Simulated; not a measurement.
**Sc2Al: competing structures**

The calculation used DFT PBE, scalar-relativistic, plane waves, PAW. Settings: cutoff 420 eV, Γ-centred meshes spaced at most about 0.3 Å⁻¹, and about 0.25 Å⁻¹ or finer for metals (2π included), Gaussian smearing. Spin is collinear in cells that carry moments; the others ran without spin or lost their moments.

Formation energies are uncorrected and refer to the elements' standard structures at the same level.

These are static total energies at zero pressure. Larger cells and other orderings weren't all tried, so the list isn't exhaustive. Another magnetic order may lie lower.

Invented guesses and database cells were relaxed alike, and ends that match in structure, energy and magnetic state were merged. ΔE counts from the first row. Coordination counts all near atoms (those within 1.25 times the shortest distance at each site; a plus sign parts nearer from farther groups; a slash parts the counts of unlike sites). The ends were matched against large subsets of the Crystallography Open Database and the Materials Project, so a missing match doesn't prove that a structure is unreported.

```csv
#,reached from,type and space group,atoms,Å³/atom,coordination,ΔE (meV/atom),gap on mesh (eV),moments,in databases,checks
1,a Materials Project cell,"Ni2In, P6_3/mmc (No. 194)",6,21.3,"Sc 11/14, Al 11",0,0.00,none,Materials Project,-
2,MoSi2 (C11b) type (I4/mmm),I4/mmm (No. 139),3,21.3,"Sc 12, Al 12",43,0.00,none,no match,no imaginary mode at Γ (other wave vectors untested)
3,Sc and Al ordered on bcc sites,P-3m1 (No. 164),3,21.4,"Sc 14, Al 6+2+6",130,0.00,none,no match,-
4,cadmium chloride type (R-3m),R-3m (No. 166),3,22.2,"Sc 3+9, Al 6+6",195,0.00,none,no match,-
5,Sc and Al ordered on hcp sites,P-6m2 (No. 187),6,22.2,"Sc 12, Al 12",231,0.00,"parallel, 0.2 μB",no match,-
6,Sc and Al ordered on hcp sites,P-3m1 (No. 164),6,22.1,"Sc 12, Al 12",268,0.00,none,no match,-
7,"CaCl2 type (Pnnm), changed on relaxing",Immm (No. 71),3,22.9,"Sc 11, Al 10",282,0.00,none,no match,-
8,cubic Laves (C15) type (Fd-3m),"cubic Laves (C15), Fd-3m (No. 227)",6,22.2,"Sc 6+6, Al 16",558,0.00,none,no match,-
```

The lowest: Space group P6_3/mmc (No. 194), hexagonal, a = 4.899 Å, c = 6.160 Å. Around Sc on a site of symmetry -3m lie 8 Sc at 3.08–3.22 Å and 6 Al at 3.22 Å; around Sc on a site of symmetry -6m2 lie 3 Al at 2.83 Å, 2 Al at 3.08 Å and 6 Sc at 3.22 Å; Al has 3 Sc at 2.83 Å and 8 Sc at 3.08–3.22 Å. Its energy over the elements is −0.35 eV/atom. It lies below the elements, which doesn't yet make it stable against other compounds or structures. Materials Project cells can be hypothetical, and an observed structure of this formula, if there is one, may be missing.

```xyz
6
Lattice="4.8987 0.0000 0.0000 -2.4493 4.2424 0.0000 0.0000 0.0000 6.1598" Properties=species:S:1:pos:R:3 pbc="T T T"
Sc    0.0000    0.0000    0.0000
Sc    0.0000    0.0000    3.0799
Sc    0.0000    2.8282    4.6198
Sc    2.4493    1.4141    1.5399
Al    0.0000    2.8282    1.5399
Al    2.4493    1.4141    4.6198
```

The second: Space group I4/mmm (No. 139), tetragonal, a = 3.169 Å, c = 12.729 Å. Sc has 4 Al at 2.98 Å and 8 Sc at 3.17–3.31 Å; Al has 8 Sc at 2.98 Å and 4 Al at 3.17 Å. Counting all near atoms, the first has Sc 11/14, Al 11 and the second has Sc 12, Al 12. Shaken at random and relaxed again, row 2 came back. Shaken at random and relaxed again, row 6 came back. Cells without such a test can be saddle points. Some types were kept out of the candidates beforehand, so the set may lack a known form.
